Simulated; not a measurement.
Here is a calculation.

Contents of input.yaml:

```yaml
crystal:
  lattice:
    - [3.8604399049, 0.0, 0.0]
    - [-1.9302199525, 3.3432390274, 0.0]
    - [0.0, 0.0, 7.617038]
  atoms:
    - { symbol: I, position: [0.663237, 0.328057, 0.770987] }
    - { symbol: I, position: [0.325384, 0.64713, 0.233545] }
    - { symbol: Ti, position: [-0.001355, -0.00495, -0.004194] }
hamiltonian:
  xc: pbe
  pseudopotentials: { kind: paw }
kpoints:
  mp_grid: { grid: [8, 8, 4] }
scf:
  occupations: { method: fermi_dirac, width: 0.05 }
output:
  forces: true
  stress: true
  eigenvalues: true
```

Potentials or basis: built-in PAW.

The run is started by

```console
$ dft run input.yaml --threads 2 --pin off --max-ram 5120MiB --backend cpu --events-out ev --progress --plain --runs-dir out
```

Task: What does it give for the band gap on the k mesh?

Result: None (metal or under the smearing width).

Task: Estimate the largest force.

Result: 0.455 eV/Å.

Forces on the atoms (eV/Å):
```
I    0.028 -0.006 -0.200
I   -0.008  0.143 -0.234
Ti  -0.019 -0.138  0.433
```

Caveat: semilocal functionals often make such compounds metallic where correlation or magnetic order opens a gap, which also shifts bond lengths. The run has no spin-orbit coupling, so splittings on I are missing.

Run time: the PBE single point behind this (3 atoms in its input) took 17 s of wall time on 2 threads of Arm Neoverse V1, with a peak memory of 0.53 GiB. The host was shared with other jobs. The program was a development build.
